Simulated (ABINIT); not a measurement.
Crystal: TiP.

```xyz
4
Lattice="4.2339 0.0000 0.0000 -2.1170 3.6667 0.0000 0.0000 0.0000 4.8709" Properties=species:S:1:pos:R:3 pbc="T T T"
Ti    0.0000    2.4444    1.2177
Ti    2.1170    1.2222    3.6532
P     2.1170    1.2222    1.2177
P     0.0000    2.4444    3.6532
```

The cell comes from a database or a generator and needn't be the stable form of this composition.

- Program: ABINIT 10.8.3 (patched build)
- Task: relaxation of cell and atoms
- Functional: LDA
- Potentials or basis: PseudoDojo NC SR LDA v0.4.1 standard
- Cutoff: 1143 eV
- k mesh: 5 × 5 × 4
- Occupations: fermi-dirac, width 0.05 eV
- Spin: no spin polarisation

At the start: pressure -6.3 GPa; volume 18.90 Å³/atom.

Task: Where does the relaxation end?

Result: Over 8 steps the energy falls by 22.5 meV/atom and the volume is 17.81 Å³/atom (-5.8 %); space group P6_3/mmc (No. 194, to 0.05 Å).

The path:
```
step  energy change (eV)  largest force (eV/Å)  pressure (GPa)  volume (Å³)
   1              0.0000                0.0000           -6.26        75.62
   2             -0.0482                0.0000           -4.40        74.18
   3             -0.0893                0.0000            0.32        71.07
   4             -0.0897                0.0000           -0.03        71.27
   5             -0.0899                0.0000           -0.07        71.29
   6             -0.0899                0.0000           -0.03        71.25
   7             -0.0899                0.0000            0.00        71.24
   8             -0.0899                0.0000            0.00        71.23
```

Final structure:
```
CELL_PARAMETERS angstrom
4.14964 0.00000 0.00000
-2.07482 3.59369 0.00000
0.00000 0.00000 4.77677
ATOMIC_POSITIONS crystal
Ti 0.33333 0.66667 0.25000
Ti 0.66667 0.33333 0.75000
P 0.66667 0.33333 0.25000
P 0.33333 0.66667 0.75000
```

Time and hardware: the LDA cell relaxation behind this (4 atoms in its input) took 3.3 min (wall time) on 4 MPI ranks of AMD EPYC 9R45 (Zen 5). The command was `mpirun --bind-to none -np 4 abinit run.abi > log 2>&1`. The host was shared with other jobs, which can slow a run.
